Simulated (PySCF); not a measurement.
Crystal: AlP.

```
P Al
1.0
     0.00000    2.72550    2.72550
     2.72550    0.00000    2.72550
     2.72550    2.72550    0.00000
P Al
1 1
Direct
  0.75000 0.75000 0.75000
  0.00000 0.00000 0.00000
```

Base run:

```yaml
Program: PySCF 2.14.0
Functional: PBE
Potentials_or_basis: DZVP-MOLOPT-SR/GTH-PBE (potentials made for PBE)
k_mesh: 7 × 7 × 7
Occupations: fermi-dirac, width 0.05 eV
Spin: no spin polarisation
```

Its results: band gap on the k mesh 1.74 eV, indirect (least direct gap 3.35 eV).

The run is repeated on the same cell with these changes: functional from PBE to r2SCAN. What comes out?

Band gap on the k mesh 2.07 eV, indirect (least direct gap 3.75 eV).

r2SCAN gives the wider gap, since meta-GGAs in the generalised Kohn-Sham scheme recover part of the derivative discontinuity.

Caveats: the basis of atomic orbitals isn't converged, which shifts pressures, moduli and gaps; an odd mesh through Γ misses points on the zone boundary, where band edges often lie (some runs); meta-GGAs need a finer uniform grid than this (some runs); the mesh misses the band edges, which the band path finds closer together (some runs).

Run times: of two timed runs behind this (inputs of 2 atoms), the shorter took 55 s of wall time and the longer 2.5 min, on 4 threads of Arm Neoverse V1. The hosts were shared, so the times are rough.
